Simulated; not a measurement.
# Relaxation of KNbO3

Wanted: the geometry at rest of KNbO3 (a database structure at a slightly changed volume), relaxing cell and atoms, and its electronic structure there.

Computed, not measured: unnamed code, DFT, r2SCAN, no spin polarisation, plane waves, PAW.

## (1) Geometry

The structure is orthorhombic, space group Amm2 (No. 38). Conventional cell: a = 3.968 Å, b = 5.692 Å, c = 5.715 Å, α = 90.00°, β = 90.00°, γ = 90.00°. Nb (site symmetry mm2) is surrounded by 6 O at 1.86 to 2.18 Å. K (site symmetry mm2) has 12 O at 2.79 to 2.88 Å as nearest neighbours. O (site symmetry mm2) has 2 Nb at 1.99 Å and 4 K at 2.83 to 2.88 Å as nearest neighbours. O (site symmetry m) is surrounded by 2 Nb at 1.86 to 2.18 Å.

Its coordinates follow in the input file.

It starts from an earlier solution of the starting cell (checkpoint.read).

## (2) The walk to rest

Contents of input.yaml:

```yaml
crystal:
  lattice:
    - [-2.846203, 0.0, 2.857694]
    - [0.0, -3.967798, 0.0]
    - [2.846203, 0.0, 2.857694]
  atoms:
    - { symbol: Nb, position: [0.0, 0.0, 0.0] }
    - { symbol: K, position: [0.517, 0.5, 0.517] }
    - { symbol: O, position: [0.021, 0.5, 0.021] }
    - { symbol: O, position: [0.031, 0.0, 0.539] }
    - { symbol: O, position: [0.539, 0.0, 0.031] }
  symmetry: { tolerance: 0.0003 }
kpoints:
  mp_grid: { grid: [6, 6, 6], shift: [0, 0, 0] }
magnetization:
  spin_polarized: false
scf:
  occupations: { method: fermi_dirac }
  lower_state_search: "off"
hamiltonian:
  pseudopotentials: { kind: paw }
  xc: r2scan
basis:
  ecutwfc: 500
  fft_grid_basis: typed
relax:
  max_steps: 40
  cell: { p_target: 0.0 }
  f_tol: 0.03
output:
  forces: true
  stress: true
  eigenvalues: true
  bader: true
  populations: true
  elf: true
  write_potential: true
  volumetric_format: npy
  dos:
    e_range: [-12, 8]
    de: 0.05
    projected: { site_lists: { K: [K], Nb: [Nb], O: [O] } }
  write_density: true
checkpoint:
  read: saved_state
```

Started as:

```sh
$ dft run input.yaml --threads 2 --pin off --max-ram 3584MiB --backend cpu --events-out ev --progress --plain --runs-dir out
```

The program printed, cut to the lines that bear on the results:

```text
Warning: RAYON_NUM_THREADS=2 ignored (pool sized by the plan → 2); use --threads N
[...]
Pseudopotentials: kind: paw
Pseudopotential: Nb, paw, valence charge 13, recommended cutoff 500 eV (meta_gga), Nb.paw
Pseudopotential: K, paw, valence charge 9, recommended cutoff 500 eV (meta_gga), K.paw
Pseudopotential: O, paw, valence charge 6, recommended cutoff 500 eV (meta_gga), O.paw
Functional definition: r2SCAN
[...]
Crystal: 5 atoms, lattice volume = 64.545 Å³
Basis set: ecut = 500 eV, 1635 PW (Γ), exchange–correlation on 120×120×120 points (64 copies of the dense FFT grid, shifted against one another)
Bands: 25, of which v1, the nominal top of the filled ones, is band 20 counted from 1 (19 counted from 0)
Symmetry: 4 space group operations
Space group: Amm2 (ITA 38), of the structure as read, at distance tolerance 1.2e-3 Å
k-points: 52 of 216 (time reversal used)
[...]
SCF iter   1: F=-7817.914903 eV  HF=-7817.897628 eV  |F-HF|=1.73e-2  |Δ(HF+E_count)|=         —  Δρ=8.69e-4  dr2=1.23e-4  dr2_τ=7.42e-3  ethr=3.92e-7  ⟨swp⟩=3.1  Hψ=9628  notcnv=0
[...]
relax step   1: F+E_penalty+E_count = -7817.91555243 eV  Δ(F+E_penalty+E_count) = +0.000e0 eV  max|allowed force component| = 5.058e-1 eV/Å  Δτ_max = 0.0000 Å  P = +2.286 GPa  Ω = 64.545 Å³  (6 SCF iters, dr2 threshold 1.00e-7 eV, accepted)
[...]
relax step   3: F+E_penalty+E_count = -7817.94395831 eV  Δ(F+E_penalty+E_count) = -1.267e-3 eV  max|allowed force component| = 3.777e-2 eV/Å  Δτ_max = 0.0097 Å  P = -0.091 GPa  Ω = 65.027 Å³  energy of the carried Pulay correction = -2.387e-4 eV  (6 SCF iters, dr2 threshold 5.00e-7 eV, accepted)
[...]
relax step   4: F+E_penalty+E_count = -7817.94408065 eV  Δ(F+E_penalty+E_count) = -1.223e-4 eV  max|allowed force component| = 3.008e-2 eV/Å  Δτ_max = 0.0099 Å  P = +0.068 GPa  Ω = 64.971 Å³  energy of the carried Pulay correction = -2.111e-4 eV  (6 SCF iters, dr2 threshold 3.73e-7 eV, accepted)
[...]
SCF iter   4: F=-7817.944218 eV  HF=-7817.944218 eV  |F-HF|=1.97e-7  |Δ(HF+E_count)|=   1.21e-6  Δρ=4.07e-5  dr2=6.33e-7  dr2_τ=1.19e-7  ethr=1.06e-8  ⟨swp⟩=2.0  Hψ=1961  notcnv=0
```

## (3) The output, continued: semilocal partner

The log, continued:

```text
SCF iter   5: F=-7817.944218 eV  HF=-7817.944218 eV  |F-HF|=2.33e-7  |Δ(HF+E_count)|=   4.46e-7  Δρ=2.09e-5  dr2=3.37e-7  dr2_τ=4.51e-8  ethr=1.58e-9  ⟨swp⟩=2.0  Hψ=2132  notcnv=0
SCF iter   6: F=-7817.944218 eV  HF=-7817.944218 eV  |F-HF|=5.09e-9  |Δ(HF+E_count)|=   6.16e-8  Δρ=4.48e-6  dr2=1.34e-8  dr2_τ=8.31e-10  ethr=1.41e-10  ⟨swp⟩=6.3  Hψ=8192  notcnv=0
SCF 5 converged in 6 iterations: F = -7817.944218 eV  dr2 = 1.34e-8
relax step   5: F+E_penalty+E_count = -7817.94421796 eV  Δ(F+E_penalty+E_count) = -1.373e-4 eV  max|allowed force component| = 3.158e-2 eV/Å  Δτ_max = 0.0056 Å  P = -0.009 GPa  Ω = 65.010 Å³  energy of the carried Pulay correction = -2.304e-4 eV  (6 SCF iters, dr2 threshold 5.66e-8 eV, accepted)
Crystal: 5 atoms, lattice volume = 65.031 Å³
iter 1 solved again at ethr=1.77e-7 eV; its pass at ethr=3.10e-3 eV (dr2=7.08e-5 eV) is discarded
SCF iter   1: F=-7817.944213 eV  HF=-7817.943959 eV  |F-HF|=2.53e-4  |Δ(HF+E_count)|=         —  Δρ=3.65e-4  dr2=7.38e-5  dr2_τ=9.28e-4  ethr=1.77e-7  ⟨swp⟩=2.3  Hψ=6918  notcnv=0
preconditioner: auto → Resta (q_TF=auto, 2.516 Å⁻¹)  ε∞=4.6  [insulator: Δε(μ)=2.485 eV  Ē_g=13.204 eV  σ=0.100 eV  W_gap=1.00  n_scr=18 (ndim 8)  ℏωp=25.2 eV  f_vac=0.015  D(μ)=0.00/eV (n_scr^D=0)  ε∞_Penn≈4.6]
SCF iter   2: F=-7817.944260 eV  HF=-7817.944262 eV  |F-HF|=2.72e-6  |Δ(HF+E_count)|=   3.03e-4  Δρ=2.12e-4  dr2=1.37e-5  dr2_τ=4.45e-6  ethr=1.77e-7  ⟨swp⟩=2.0  Hψ=2547  notcnv=0
SCF iter   3: F=-7817.944261 eV  HF=-7817.944261 eV  |F-HF|=4.76e-8  |Δ(HF+E_count)|=   9.55e-7  Δρ=9.91e-5  dr2=3.48e-6  dr2_τ=6.90e-7  ethr=3.41e-8  ⟨swp⟩=2.0  Hψ=1918  notcnv=0
SCF iter   4: F=-7817.944262 eV  HF=-7817.944262 eV  |F-HF|=6.04e-8  |Δ(HF+E_count)|=   7.25e-7  Δρ=1.85e-5  dr2=1.53e-7  dr2_τ=3.13e-8  ethr=8.69e-9  ⟨swp⟩=2.5  Hψ=2353  notcnv=0
SCF iter   5: F=-7817.944262 eV  HF=-7817.944262 eV  |F-HF|=1.92e-9  |Δ(HF+E_count)|=   9.03e-8  Δρ=5.74e-6  dr2=1.89e-8  dr2_τ=2.26e-9  ethr=1.56e-10  ⟨swp⟩=7.8  Hψ=7558  notcnv=0
SCF 6 converged in 5 iterations: F = -7817.944262 eV  dr2 = 1.89e-8
relax step   6: F+E_penalty+E_count = -7817.94426214 eV  Δ(F+E_penalty+E_count) = -4.418e-5 eV  max|allowed force component| = 5.450e-3 eV/Å  Δτ_max = 0.0027 Å  P = +0.054 GPa  Ω = 65.031 Å³  energy of the carried Pulay correction = -2.407e-4 eV  (5 SCF iters, dr2 threshold 6.23e-8 eV, accepted)
Crystal: 5 atoms, lattice volume = 65.075 Å³
iter 1 solved again at ethr=7.54e-8 eV; its pass at ethr=3.10e-3 eV (dr2=3.02e-5 eV) is discarded
SCF iter   1: F=-7817.944274 eV  HF=-7817.944217 eV  |F-HF|=5.74e-5  |Δ(HF+E_count)|=         —  Δρ=2.13e-4  dr2=2.68e-5  dr2_τ=2.66e-4  ethr=7.54e-8  ⟨swp⟩=2.3  Hψ=6689  notcnv=0
preconditioner: auto → Resta (q_TF=auto, 2.516 Å⁻¹)  ε∞=4.6  [insulator: Δε(μ)=2.495 eV  Ē_g=13.204 eV  σ=0.100 eV  W_gap=1.00  n_scr=18 (ndim 8)  ℏωp=25.2 eV  f_vac=0.015  D(μ)=0.00/eV (n_scr^D=0)  ε∞_Penn≈4.6]
SCF iter   2: F=-7817.944288 eV  HF=-7817.944289 eV  |F-HF|=1.39e-6  |Δ(HF+E_count)|=   7.27e-5  Δρ=1.03e-4  dr2=5.05e-6  dr2_τ=1.42e-6  ethr=6.70e-8  ⟨swp⟩=2.0  Hψ=2315  notcnv=0
SCF iter   3: F=-7817.944289 eV  HF=-7817.944289 eV  |F-HF|=1.97e-7  |Δ(HF+E_count)|=   2.52e-7  Δρ=5.42e-5  dr2=1.56e-6  dr2_τ=1.65e-7  ethr=1.26e-8  ⟨swp⟩=2.9  Hψ=2130  notcnv=0
SCF iter   4: F=-7817.944289 eV  HF=-7817.944289 eV  |F-HF|=1.97e-8  |Δ(HF+E_count)|=   8.31e-8  Δρ=1.06e-5  dr2=4.38e-8  dr2_τ=7.88e-9  ethr=2.33e-10  ⟨swp⟩=6.4  Hψ=8724  notcnv=0
SCF 7 converged in 4 iterations: F = -7817.944289 eV  dr2 = 4.38e-8
relax step   7: F+E_penalty+E_count = -7817.94428917 eV  Δ(F+E_penalty+E_count) = -2.703e-5 eV  max|allowed force component| = 2.771e-4 eV/Å  Δτ_max = 0.0014 Å  P = +0.001 GPa  Ω = 65.075 Å³  energy of the carried Pulay correction = -2.623e-4 eV  (4 SCF iters, dr2 threshold 9.30e-8 eV, accepted)
Initial wavefunctions: pseudopotential atomic-orbital guess (no wavefunctions were taken with the density)
iter 1 solved again at ethr=7.43e-8 eV; its pass at ethr=3.10e-3 eV (dr2=2.97e-5 eV) is discarded
SCF iter   1: F=-7817.944542 eV  HF=-7817.944501 eV  |F-HF|=4.11e-5  |Δ(HF+E_count)|=         —  Δρ=1.08e-4  dr2=2.10e-7  dr2_τ=2.71e-7  ethr=7.43e-8  ⟨swp⟩=3.2  Hψ=9770  notcnv=0
preconditioner: auto → Resta (q_TF=auto, 2.516 Å⁻¹)  ε∞=4.6  [insulator: Δε(μ)=2.497 eV  Ē_g=13.206 eV  σ=0.100 eV  W_gap=1.00  n_scr=18 (ndim 8)  ℏωp=25.2 eV  f_vac=0.015  D(μ)=0.00/eV (n_scr^D=0)  ε∞_Penn≈4.6]
SCF iter   2: F=-7817.944542 eV  HF=-7817.944534 eV  |F-HF|=7.59e-6  |Δ(HF+E_count)|=   3.30e-5  Δρ=5.46e-5  dr2=5.81e-8  dr2_τ=1.26e-6  ethr=5.25e-10  ⟨swp⟩=2.0  Hψ=2162  notcnv=0
SCF iter   3: F=-7817.944542 eV  HF=-7817.944542 eV  |F-HF|=2.16e-9  |Δ(HF+E_count)|=   7.61e-6  Δρ=3.12e-6  dr2=5.15e-9  dr2_τ=9.67e-10  ethr=1.45e-10  ⟨swp⟩=2.0  Hψ=2132  notcnv=0
SCF iter   4: F=-7817.944542 eV  HF=-7817.944542 eV  |F-HF|=9.13e-10  |Δ(HF+E_count)|=  5.20e-10  Δρ=1.11e-6  dr2=6.76e-10  dr2_τ=2.72e-10  ethr=1.29e-11  ⟨swp⟩=2.0  Hψ=1949  notcnv=0
SCF iter   5: F=-7817.944542 eV  HF=-7817.944542 eV  |F-HF|=1.36e-10  |Δ(HF+E_count)|=  9.53e-10  Δρ=3.71e-7  dr2=8.07e-11  dr2_τ=3.54e-11  ethr=1.69e-12  ⟨swp⟩=2.1  Hψ=1894  notcnv=0
SCF iter   6: F=-7817.944542 eV  HF=-7817.944542 eV  |F-HF|=9.09e-13  |Δ(HF+E_count)|=  1.46e-10  Δρ=1.24e-7  dr2=7.26e-12  dr2_τ=1.29e-12  ethr=1.00e-12  ⟨swp⟩=5.3  Hψ=5567  notcnv=0
SCF 8 converged in 6 iterations: F = -7817.944542 eV  dr2 = 7.26e-12
relax step   8: F+E_penalty+E_count = -7817.94454175 eV  Δ(F+E_penalty+E_count) = -2.526e-4 eV  max|allowed force component| = 3.240e-4 eV/Å  Δτ_max = 0.0000 Å  P = -0.001 GPa  Ω = 65.075 Å³  stress off target by 2.05e-2 GPa  SCF on the basis re-selected at this cell (its energy is not comparable with the rows above)  (6 SCF iters)
basis re-selected at this cell: Δ(F+E_penalty+E_count) = -2.526e-4 eV, ΔP = -0.003 GPa vs the last step (what re-selecting the basis moved, of the pressure what is left beyond the Pulay correction that the steps carried, after the strain that the cell walked since its last selection, with what the two solves' SCF thresholds leave and, on support functions, any second-order correction that the steps lacked; it is no measure of the basis error at this ecutwfc). This SCF's stress stands 2.05e-2 GPa from its target on what of the cell is left free (relax.cell.stress_tol is 5.00e-2 GPa) and its largest allowed force component is 3.24e-4 eV/Å (relax.f_tol is 3.00e-2 eV/Å): within both
SCF converged after 6 iterations
Free energy (F): -7817.944542 eV
Harris-Foulkes:  -7817.944542 eV  (|F-HF|=9.09e-13)
Internal energy: -7817.944541 eV  (E = F + TS)
E sigma→0 (E₀):  -7817.944541 eV
Entropy (-TS):   -0.000001 eV (-0.000 meV/atom)
Fermi energy:    9.142815 eV
--- Per-component energies (eV) ---
  E_band       = -264.025606
  E_kinetic    = 1177.472281
  E_local      = -2411.923695  (includes V_loc(G=0)·N_el)
  E_nonlocal   = 268.086050
  E_hartree    = 819.924967
  E_xc         = -525.911815
  E_vxc        = -742.484055  (∫ρ·V_xc dr)
  E_paw        = -4355.873268  (= ΣΔE_a)
  E_vpaw       = -241.218894  (= ΣTr[D̂ρ^β])
  E_aug_tail   = 0.003033  (compensation charges beyond the density's cutoff)
  E_vtau       = 46.189793  (kinetic-family band-sum trace: ∫τ·v_τ [+ j·A + Jᵃ·Aᵃ] dr)
  E_ewald      = -2789.237655
  E_core_change = -0.484439  (= ΣΔE_core)
  E_smearing   = -0.000001  (= −TS)
  E_closure    = 0.000000  (closes the sum)
  Σ components = -7817.944542   (vs F -7817.944542, Δ=0.00e0)
--- Forces (eV/Å), atoms counted from 1 ---
  atom   1  Nb     0.00000000     0.00000000    -0.00030368
  atom   2  K      0.00000000     0.00000000    -0.00022085
  atom   3  O      0.00000000     0.00000000     0.00022083
  atom   4  O      0.00004497     0.00000000     0.00020259
  atom   5  O     -0.00004497     0.00000000     0.00020259
  max |Σ_I F_I| component: 1.01e-4 eV/Å
--- Stress (GPa, compression-positive) ---
        0.018836       0.000000       0.000000
        0.000000      -0.020547       0.000000
        0.000000       0.000000      -0.002201
  P = ⅓ Tr σ = -0.0013 GPa (-0.013 kbar)
--- Band table (eV; the first three rows and the last of 52) ---
  k-point 0: bands = ["-48.6363", "-24.0696", "-24.0256", "-23.9513", "-20.5990", "-10.2712", "-9.8561", "-9.8191", "-3.3788", "-3.3783", "-3.3648", "5.5591", "5.5741", "5.6119", "6.1912", "6.3994", "6.5850", "6.6022", "6.7678", "6.9006", "10.2965", "10.7020", "10.7570", "13.9666", "13.9938"]
  k-point 1: bands = ["-48.6358", "-24.0920", "-24.0357", "-23.9502", "-20.5928", "-10.2310", "-9.8422", "-9.6697", "-3.3716", "-3.3567", "-3.3467", "4.8180", "5.4527", "5.4980", "5.9574", "6.1816", "6.4731", "6.5812", "6.5853", "6.8681", "10.4669", "11.0926", "11.1195", "13.9894", "14.8792"]
  k-point 2: bands = ["-48.6348", "-24.1519", "-24.0397", "-23.9481", "-20.5806", "-10.2298", "-9.8327", "-9.2381", "-3.3566", "-3.3404", "-3.2831", "3.4141", "5.1520", "5.2211", "5.7860", "5.9297", "6.0535", "6.3501", "6.5606", "6.8516", "10.5580", "12.0622", "12.0675", "13.9866", "15.9682"]
  k-point 51: bands = ["-48.6297", "-24.1878", "-24.1437", "-24.1071", "-20.5505", "-8.9869", "-8.9590", "-8.8801", "-3.6169", "-3.5927", "-3.5826", "2.5386", "2.6459", "3.4056", "3.8923", "4.0129", "4.0275", "7.6395", "7.7727", "7.7995", "13.4481", "13.5437", "13.7437", "17.1788", "17.3595"]
--- Relaxed structure (7 steps of the walk, 7 accepted, 1 SCFs on fresh bases) ---
  F+E_penalty+E_count = -7817.94454175 eV   max|allowed force component| = 3.240e-4 eV/Å   (the final SCF, on the basis selected at the relaxed cell)
  cell:  # Å, volume = 65.0748 Å³
    - [-2.8574968326195687, 6.708368605853432e-19, 2.870934451052327]
    - [1.571653992292e-32, -3.966193315497718, -9.314311307497432e-19]
    - [2.8574968326195687, 6.708368605853206e-19, 2.870934451052327]
  atoms:
    - { symbol: Nb, position: [-0.0026795975551977495, 2.1426240308596603e-19, -0.0026795975551977495] }
    - { symbol: K, position: [0.5119029608620332, 0.5, 0.5119029608620332] }
    - { symbol: O, position: [0.03434256309401238, 0.5, 0.03434256309401238] }
    - { symbol: O, position: [0.028621460447133207, 2.2252758884109373e-19, 0.535812613152019] }
    - { symbol: O, position: [0.535812613152019, 2.2252758884109354e-19, 0.028621460447133207] }
--- Löwdin populations: 5 sites ---
  site symbol       q [e]
     0     Nb     11.4210
     1      K      8.1861
     2      O      6.7448
     3      O      6.7208
     4      O      6.7208
  spilling = 0.005162 (of n_electrons = 40.000000)
--- Bader charges: 5 sites ---
  site symbol  charge [e]  shift [e]
     0     Nb      2.8484     0.0047
     1      K      0.8403     0.0000
     2      O     -1.2479     0.0010
     3      O     -1.2204     0.0018
     4      O     -1.2204     0.0018
  estimated error of the sums over rays = 4.4e-4 e
```

Wall time 3.1 min (2 threads of an Arm CPU, shared host); peak memory 0.48 GiB.

Relaxation path:

| step | energy from step 1 (eV/cell) | largest force component (eV/Å) | pressure (GPa) | volume (Å³) |
| --- | --- | --- | --- | --- |
| 1 | 0.0000 | 0.5058 | 2.29 | 64.54 |
| 2 | -0.0271 | 0.0705 | -0.30 | 65.07 |
| 3 | -0.0284 | 0.0378 | -0.09 | 65.03 |
| 4 | -0.0285 | 0.0301 | 0.07 | 64.97 |
| 5 | -0.0287 | 0.0316 | -0.01 | 65.01 |
| 6 | -0.0287 | 0.0054 | 0.05 | 65.03 |
| 7 | -0.0287 | 0.0003 | 0.00 | 65.07 |
| 8 | -0.0290 | 0.0003 | 0.00 | 65.07 |

Step 1 is the start. Step 8 repeats the geometry before on a plane-wave basis chosen anew for that cell, so the energy can jump there without any move; the table keeps such jumps.

| input's cell | before | after | change |
| --- | --- | --- | --- |
| a (Å) | 4.033 | 4.051 | +0.4 % |
| b (Å) | 3.968 | 3.966 | -0.0 % |
| c (Å) | 4.033 | 4.051 | +0.4 % |
| β (°) | 89.77 | 89.73 | -0.04° |
| volume (Å³/atom) | 12.91 | 13.01 | +0.8 % |

Largest move: O3, 0.08 Å, apart from the change of the cell.

## (4) Total and projected density of states

Counts of states in windows (eV from the Fermi level; tetrahedra), total and projected:

| from | to | total | Nb d | O p |
| --- | --- | --- | --- | --- |
| -7.0 | -6.0 | 1.26 | 0.40 | 0.79 |
| -6.0 | -5.0 | 2.59 | 0.63 | 1.78 |
| -5.0 | -4.0 | 4.40 | 1.01 | 3.18 |
| -4.0 | -3.0 | 3.44 | 0.39 | 2.87 |
| -3.0 | -2.0 | 4.84 | 0.11 | 4.56 |
| -2.0 | -1.0 | 1.48 | 0.01 | 1.45 |
| -1.0 | 0.0 | 0.00 | 0.00 | 0.00 |
| 0.0 | 1.0 | 0.00 | 0.00 | 0.00 |
| 1.0 | 2.0 | 0.51 | 0.42 | 0.08 |
| 2.0 | 3.0 | 1.74 | 1.28 | 0.38 |
| 3.0 | 4.0 | 3.19 | 2.07 | 0.89 |

On the mesh the valence top lies at -1.34 eV and the conduction bottom at 1.15 eV on this scale.

## (5) How the electrons are shared

Gathered by element (positive charge: electrons given up): Löwdin charges also hold the electrons that the projection spills.

| element | atoms | Bader charge (e) | Bader volume (Å³) | Löwdin charge (e) |
| --- | --- | --- | --- | --- |
| Nb | 1 | +2.85 | 9.2 | +1.58 |
| K | 1 | +0.84 | 15.8 | +0.81 |
| O | 3 | -1.25 to -1.22 | 13.3 to 13.4 | -0.74 to -0.72 |

The Löwdin projection spills 0.5 % of the electrons and depends on the orbitals chosen; where it disagrees with Bader's partition, neither is an observable.

## (6) Fields in real space

Maps in the plane spanned by b and c at height 0.997 along a (axes of the input's cell), one cell: b runs left to right (12 points from zero), c bottom to top (12 points), 90° apart. These are the smooth PAW fields, not the true ones near the nuclei.

Valence density. Ten steps from '0' (0.02 e/Å³) to '9' (6.86 e/Å³), finer at the low end (step k begins (100^(k/10) - 1)/99 of the way up):
```
997457875479
875334543357
654212221245
875210001257
996310001369
996310001369
875210001257
543111111134
442223432224
775356765357
997568986579
898569996589
```

ELF. Ten even steps from '0' (0.01) to '9' (0.83):
```
698179997189
773048984037
332113431123
998400000489
589710001798
589710001798
999400000499
774002320047
210048884001
983189998138
797298689279
068298589286
```

Atoms within 0.2 Å of the plane, in fractions of b and c: Nb at (0.00, 1.00), O at (0.50, 0.03), O at (0.00, 0.54).

At the density minimum on some short contacts:

| contact | length (Å) | minimum at (fraction) | density (e/Å³) | ELF |
| --- | --- | --- | --- | --- |
| Nb1–O4 | 1.873 | deep in a PAW sphere | – | – |
| K2–O3 | 2.742 | 0.50 | 0.114 | 0.03 |

```
fraction  Nb1–O4  K2–O3
     0.2    5.09   2.86
     0.3    3.74   1.04
     0.4       2  0.267
     0.5    1.18  0.114
     0.6    1.38  0.201
     0.7    2.62  0.649
     0.8    4.95   2.43
```

(Smooth valence density in e/Å³ at fractions of each contact.)

## (7) Outcome

| quantity | value |
| --- | --- |
| moves | 6 |
| energy gained | 5.7 meV/atom |
| largest move | 0.08 Å (O) |
| space group (0.01 Å), before / after | Amm2 / Amm2 |
| cell | a = 4.051 Å, b = 3.966 Å, c = 4.051 Å, α = 90.00°, β = 89.73°, γ = 90.00° |
| volume | 13.01 Å³/atom (+0.8 %) |
| pressure at the end | 0.00 GPa |
| formation energy (elements from separate runs) | -2.78 eV/atom |
| gap (mesh) | 2.50 eV, indirect |
| least direct gap | 3.40 eV |
| Bader charges | Nb +2.85, K +0.84, O -1.25 to -1.22 e |

The volume grew by 0.8 %, and the largest move of an atom is 0.08 Å apart from the change of the cell; the energy fell by 5.7 meV per atom. With 4 symmetry operations imposed, the end may be a saddle point towards distortions that break them. There is a gap of 2.50 eV, with the least direct gap at 3.40 eV; within 0.7 eV of the edges the states project mainly on O p (98 %) below and Nb d (82 %) and O p (15 %) above. A semilocal functional usually gives too small a gap. At the density minimum between K and O (2.74 Å) the ELF is 0.03 and the density 0.11 e/Å³, a closed-shell (ionic or weak) contact. Nb loses most charge (+2.85 e on average) and O gains most (-1.23 e).
